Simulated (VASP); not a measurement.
# ZrC, charges projected on sites: which settings are enough?

ZrC, Fm-3m (no. 225), 2 atoms in the cell. PBE, site projections; PAW potentials Zr_sv, C (PBE set). VASP 6.6.1.

Wanted: projected electrons within 0.01 e.

Projected electrons: the deviation is the largest of any single atom's charge.

POSCAR:
```
ZrC
1.0
    0.0000000000      2.3650000000      2.3650000000
    2.3650000000      0.0000000000      2.3650000000
    2.3650000000      2.3650000000      0.0000000000
Zr C
1 1
Direct
    0.5000000000      0.5000000000      0.5000000000
    0.0000000000      0.0000000000      0.0000000000
```

The series start from Cutoff ENCUT (eV): 500; k mesh: 7 × 7 × 7; PREC: Accurate. Each series keeps the choices made before it, and each single choice may use up half of a tolerance. Times cover all steps of a run.

## Cutoff ENCUT (eV)

| Cutoff ENCUT (eV) | Projected electrons, largest deviation (e) | Time (s) |
|---|---|---|
| 250 | 0.018 | 5.5 |
| 300 | 0.010 | 6.4 |
| 350 | 0.010 | 6.3 |
| 400 | 0.008 | 7.2 |
| 500 | 0.002 | 7.3 |
| 600 | 0.001 | 11 |
| 750 (reference) | 0.000 | 14 |

Chosen: 500, the loosest value from which every tighter one stays within half of the tolerance.

## k mesh

| k mesh | Projected electrons, largest deviation (e) | Time (s) |
|---|---|---|
| 3 × 3 × 3 | 0.005 | 5.6 |
| 4 × 4 × 4 | 0.017 | 6.1 |
| 6 × 6 × 6 | 0.003 | 7.0 |
| 7 × 7 × 7 | 0.001 | 7.3 |
| 9 × 9 × 9 | 0.001 | 9.1 |
| 11 × 11 × 11 | 0.001 | 12 |
| 14 × 14 × 14 (reference) | 0.000 | 16 |

Chosen: 6 × 6 × 6.

## PREC

| PREC | Projected electrons, largest deviation (e) | Time (s) |
|---|---|---|
| Accurate | 0.000 | 7.0 |
| Normal | 0.000 | 5.2 |
| Single | 0.000 | 5.0 |

Chosen: Accurate; no other choice that stays within half of the tolerance saves 30 % of the time.

## All choices together

| Input | Projected electrons, largest deviation (e) | Time (s) |
|---|---|---|
| program defaults, k points 0.5 per Å apart (naive) | 0.009 | 2.8 |
| chosen settings | 0.003 | 7.0 |
| reference settings throughout | 0.000 | 45 |

The tolerance is met.

## The input

INCAR.step1:
```
SYSTEM = ZrC
PREC = Accurate ; ENCUT = 500
EDIFF = 1E-6 ; ISMEAR = 0
SIGMA = 0.05 ; LASPH = .True.
LREAL = .False. ; ALGO = Normal
NELM = 120 ; LWAVE = .True.
LCHARG = .False. ; NBANDS = 15
KPAR = 2 ; GGA = PE
LMAXMIX = 4
```

INCAR.step2, as INCAR.step1 but for:
```
- ALGO = Normal
- NELM = 120
- LWAVE = .True.
+ ALGO = None
+ NELM = 1
+ ISTART = 1
+ LWAVE = .False.
+ LORBIT = 11
```

INCAR.step3, as INCAR.step2 but for:
```
- LORBIT = 11
+ LORBIT = 1
+ RWIGS = 1.750 0.760
```

KPOINTS:
```
Automatic mesh
0
Gamma
  6 6 6
  0 0 0
```

Commands (each step's output is kept before the next begins):
```
cat potpaw_PBE.64/Zr_sv/POTCAR potpaw_PBE.64/C/POTCAR > POTCAR
cp INCAR.step1 INCAR
mpirun -np 2 vasp_std > vasp.out
cp INCAR.step2 INCAR
mpirun -np 2 vasp_std > vasp.out
cp INCAR.step3 INCAR
mpirun -np 2 vasp_std > vasp.out
```

The naive input happens to agree within the tolerance here, in 2.8 s.

Limits: no moments are computed without spin; projected charges hang on the spheres or projectors and don't add up to the electrons in the cell.

The chosen input took VASP 6.6.1 7.0 s on 2 cores (Intel Xeon Platinum 8259CL @ 2.50GHz (Skylake/Cascade Lake)), a shared host.
